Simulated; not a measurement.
A plane-wave DFT run (scalar-relativistic PAW potentials unless the input names others): input and command.

```yaml
crystal:
  lattice:
    - [-5.401942276, -5.401942276, 5.401942276]
    - [5.401942276, -5.401942276, -5.401942276]
    - [5.401942276, 5.401942276, 5.401942276]
  atoms:
    - { symbol: Te, position: [0.2502897558, 0.7508589134, 0.7504500158] }
    - { symbol: Si, position: [5.80535e-05, 0.7508394243, 0.0061651626] }
    - { symbol: Si, position: [0.5060148013, 0.5005412926, 0.7504593269] }
    - { symbol: Si, position: [0.2502494607, 0.5005322002, 0.0061559528] }
    - { symbol: Si, position: [-0.0055397671, 0.4949542493, 0.2444190864] }
    - { symbol: Si, position: [0.750330909, 0.7508558594, 0.2504805267] }
    - { symbol: Si, position: [0.5060170589, 0.7508389239, 0.500191655] }
    - { symbol: Si, position: [4.53964e-05, 0.0065376346, 0.7504643977] }
    - { symbol: Si, position: [0.7503379096, 0.2508704491, 0.7504807323] }
    - { symbol: Si, position: [0.5005227195, 0.2568076408, 0.0006454782] }
    - { symbol: Si, position: [0.2503836205, 0.250891813, 0.2505095377] }
    - { symbol: Si, position: [-0.0055279131, 0.2447954668, 0.4946016307] }
    - { symbol: Si, position: [0.744226844, 0.4949727441, 0.4946086544] }
    - { symbol: Si, position: [0.7562078563, 0.0009714378, 0.0006045728] }
    - { symbol: Si, position: [0.5005002006, 0.000990057, 0.256425738] }
    - { symbol: Si, position: [0.250253147, 0.0065245397, 0.5001611857] }
    - { symbol: Si, position: [0.2502032786, 0.7507324007, 0.4692260542] }
    - { symbol: Si, position: [-0.0309540272, 0.7506999128, 0.7503253101] }
    - { symbol: Si, position: [0.4986237439, 0.4993040876, 0.498932452] }
    - { symbol: Si, position: [0.2502296214, 0.4696695864, 0.7503846245] }
    - { symbol: Si, position: [-0.0012735138, 0.4992834595, -0.0012087365] }
    - { symbol: Si, position: [0.7501702233, 0.7507883702, 0.0020380556] }
    - { symbol: Si, position: [0.501874875, 0.7507511999, 0.2502929306] }
    - { symbol: Si, position: [-0.0012767406, -0.00084871, 0.498907481] }
    - { symbol: Si, position: [0.7503647182, 0.2508799949, 0.5021302776] }
    - { symbol: Si, position: [0.5018775487, 0.2506482648, 0.7503826089] }
    - { symbol: Si, position: [0.2502758523, 0.250675622, 0.0020389587] }
    - { symbol: Si, position: [0.001976835, 0.250830074, 0.250462377] }
    - { symbol: Si, position: [0.7503873453, 0.5025255564, 0.2505363836] }
    - { symbol: Si, position: [0.7501607742, 0.002423153, 0.7504279158] }
    - { symbol: Si, position: [0.5314671384, 0.0320192152, 0.0316604297] }
    - { symbol: Si, position: [0.2502805248, 0.0024184942, 0.2503048775] }
  host:
    lattice:
      - [0.0, 2.700971138, 2.700971138]
      - [2.700971138, 0.0, 2.700971138]
      - [2.700971138, 2.700971138, 0.0]
    atoms:
      - { symbol: Si, position: [0.75, 0.75, 0.75] }
      - { symbol: Si, position: [0.5, 0.5, 0.5] }
basis:
  ecutwfc: 420
  xc_grid: 2
kpoints:
  mp_grid: { grid: [3, 3, 3], shift: [0.0, 0.0, 0.0] }
hamiltonian:
  xc: lda
  hubbard: { sites: [{ species: Te, l: f, u_eff: 4.0 }] }
scf:
  occupations: { method: gaussian, width: 0.02 }
  max_iter: 75
output:
  forces: true
  eigenvalues: true
```

```bash
dft run input.yaml --threads 4 --pin off --max-ram 8192MiB --backend cpu --events-out ev --progress --plain --runs-dir out
```

**Question.** Will this input run?

**Answer.** The program refuses it, because of a U on a shell that isn't there (hamiltonian.hubbard: not typed → {"sites": [{"species": "Te", "l": "f", "u_eff": 4.0}]}). Without that key it is accepted.

Abridged log:
```
Error: inconsistent input (hamiltonian.hubbard.sites[].l, hamiltonian.hubbard.sites[].shell): the file of Te doesn't list 4f, and it can't be added: PBE doesn't bind the shell 4f of the free atom, whose level lies at +1.11 eV. Type an atom or ion with it (hamiltonian.pseudopotentials.projection_atoms), take another file or name another shell
```

Cost: 1 run of about 0.0058 core-minutes, on Intel Xeon Processor @ 2.10GHz (Emerald Rapids) (shared hosts).